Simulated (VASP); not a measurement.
**RbAu under changes of volume**

One of the cells (37.623 Å³/atom); the others are scaled copies at fixed shape and fractional positions:

```
CELL_PARAMETERS angstrom
4.22177 0.00000 0.00000
0.00000 4.22177 0.00000
0.00000 0.00000 4.22177
ATOMIC_POSITIONS crystal
Au 0.00000 0.00000 0.00000
Rb 0.50000 0.50000 0.50000
```

| Quantity | Value |
| --- | --- |
| Program | VASP 6.6.1 |
| Functional | HSE06 |
| Potentials or basis | VASP PAW PBE potentials, release 64 (Au, Rb_sv) |
| Cutoff | 520 eV |
| k mesh | 4 × 4 × 4 |
| Occupations | gaussian, width 0.02 eV |
| Spin | no spin polarisation |

```csv
volume (Å³/atom),energy over the lowest point (meV/atom),pressure (GPa),gap on the mesh (eV)
36.118,?,?,?
36.870,0.56,0.2,0.54
37.623,0.00,0.0,0.59
38.375,0.51,-0.3,0.64
39.128,2.03,-0.5,0.69
```

Problem. What does the run at 36.118 Å³/atom give?

Solution. Energy over the lowest point 2.36 meV/atom; pressure 0.5 GPa; gap on the mesh 0.48 eV.

Worked out: A Birch-Murnaghan fit of order 2 (a polynomial in V^(-2/3)) to the other rows has its minimum at 37.63 Å³/atom with B0 = V·E''(V) = 11.6 GPa. It gives 2.33 meV/atom at 36.118 Å³/atom, against the run's 2.36, and -dE/dV = 0.5 GPa, against 0.5. A straight line through the other rows of the gap, of slope 2.52 eV per unit of ln V, extrapolates to 0.49 eV, against the run's 0.48.

Energies are extrapolated to zero smearing.

Caveats: the PAW data sets were made with another functional, which shifts forces and pressure a little; spin-orbit coupling is left out, which moves the levels of the heavy elements.

A mesh can miss the band edges.

Timing: 5 timed runs behind this (HSE06 equation of state; inputs of 2 atoms) took 1.8 to 2.5 min of wall time each (median 2.1 min), on 4 MPI ranks of Intel Xeon Platinum 8259CL (Skylake/Cascade Lake). Launch command: `mpirun -np 4 vasp_std > vasp.out`. The hosts were shared, so the times are rough.
